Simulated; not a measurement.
A run of the program is set up as follows.

File input.yaml:

```yaml
crystal:
  lattice:
    - [3.355, 0.0, 0.0]
    - [-1.6775, 2.9055152297, 0.0]
    - [0.0, 0.0, 6.134]
  atoms:
    - { symbol: Se, position: [0.6666666667, 0.3333333333, 0.75] }
    - { symbol: Se, position: [0.3333333333, 0.6666666667, 0.25] }
    - { symbol: V, position: [0.0, 0.0, 0.0], spin: 2.0 }
hamiltonian:
  xc: pbe
  pseudopotentials: { kind: paw }
magnetization:
  spin_polarized: true
kpoints:
  mp_grid: { grid: [9, 9, 5] }
scf:
  occupations: { method: gaussian, width: 0.013 }
output:
  forces: true
  stress: true
  eigenvalues: true
```

Potentials or basis: built-in PAW.

The run is started by

```bash
$ dft run input.yaml --threads 2 --pin off --max-ram 5632MiB --backend cpu --events-out ev --progress --plain --runs-dir out
```

(1) Predict the site moments.

(2) Estimate the net moment.

(3) Predict the absolute moment.

## Answers

(1) Se -0.04; V +0.67 μB.

(2) 0.70 μB per cell.

(3) 0.92 μB per cell.

Cost: a run of the PBE single point behind this (3 atoms in its input) took 4 s of wall time on 2 threads of Intel Xeon Platinum 8488C (Sapphire Rapids), with a peak memory of 0.5 GiB. The host was shared, and the program was a development build.
